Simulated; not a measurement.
YSb:

```
CELL_PARAMETERS angstrom
0.00000 3.09500 3.09500
3.09500 0.00000 3.09500
3.09500 3.09500 0.00000
ATOMIC_POSITIONS crystal
Sb 0.00000 0.00000 0.00000
Y 0.50000 0.50000 0.50000
```

Program: an electronic-structure code. Alike in all runs: task band structure; potentials or basis built-in PAW; no spin polarisation; cell as given; k mesh 8 × 8 × 8; cutoff (eV) 420; smearing fermi-dirac 0.05 eV.

**Question.** Order these runs on this cell by their pressure, lowest first.
A. level PBEsol+U; U Y d U = 2 eV; hubbard projectors ortho-atomic (the default); double counting fll (the default)
B. level PBEsol+U; U Y d U = 4 eV; hubbard projectors ortho-atomic (the default); double counting fll (the default)
C. level PBEsol+U; U Y d U = 6 eV; hubbard projectors ortho-atomic (the default); double counting fll (the default)
D. level PBEsol+U; U Y d U = 8 eV; hubbard projectors ortho-atomic (the default); double counting fll (the default)
E. level PBEsol

**Answer.** E (-2.1 GPa), A (0.5 GPa), B (3.4 GPa), C (6.3 GPa), D (9.3 GPa).

Caveats: the PAW data sets come from PBE, with cores solved anew for the run's functional, which leaves a small shift of forces and pressure; the U is typed as a test and isn't derived for this compound (some runs); U without spin polarisation on a metal has little footing (some runs).

Wall time of the runs with 2 atoms in the input: PBEsol+U band structure (4 runs), 3.7 to 5.1 s each; PBEsol band structure, 4 s. They ran on 2 threads of Arm Neoverse V1. Launch command: `dft run input.yaml --threads 2 --pin off --max-ram 5632MiB --backend cpu --events-out ev --progress --plain --runs-dir out`. Each time covers all that its run computed. The hosts were shared with other jobs. The program was a development build.
